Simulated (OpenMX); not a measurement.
The system is LuBi.

```
Bi Lu
1.0
     0.00000    3.10197    3.10197
     3.10197    0.00000    3.10197
     3.10197    3.10197    0.00000
Bi Lu
1 1
Cartesian
  0.0000 0.0000 0.0000
  3.1020 3.1020 3.1020
```

The cell comes from a database or a generator and needn't be the stable form of this composition.

- Program: OpenMX 3.8.5
- Task: single point
- Functional: PBE
- Potentials or basis: OpenMX 2013 PBE set, Bi8.0-s3p2d2f1, Lu8.0-s3p2d2f1, grid cutoff 500 Ry
- k mesh: 9 × 9 × 9
- Occupations: fermi-dirac, width 0.05 eV
- Spin: no spin polarisation

On this cell: pressure 1.6 GPa; largest force zero by symmetry; band gap on the k mesh none (metal or under the smearing width).

The same run follows on a disturbed copy (atoms moved at random, drawn with an rms of 0.05 Å):

```xyz
2
Lattice="0.0000 3.1020 3.1020 3.1020 0.0000 3.1020 3.1020 3.1020 0.0000" Properties=species:S:1:pos:R:3 pbc="T T T"
Bi   -0.0270    0.0260    0.0174
Lu    3.0948    3.1043    3.1539
```

Problem. What does the disturbed cell give?

Solution. The energy (extrapolated to zero smearing) moves by +2.6 meV/atom; pressure 1.6 GPa; largest force 0.235 eV/Å; band gap on the k mesh none (metal or under the smearing width).

Forces on the atoms (eV/Å):
```
Bi   0.099 -0.121  0.173
Lu  -0.101  0.121 -0.174
```

Caveats: spin-orbit coupling is left out, which moves the levels of the heavy elements; the basis of atomic orbitals isn't converged, which shifts pressures, moduli and gaps.

Timing: two timed runs behind this (PBE single point; inputs of 2 atoms) needed 2.6 min of wall time each, on one thread of Arm Neoverse V2. Launch command: `openmx LuBi.dat -nt 1 > LuBi.std`. The hosts were shared, so the times are rough.
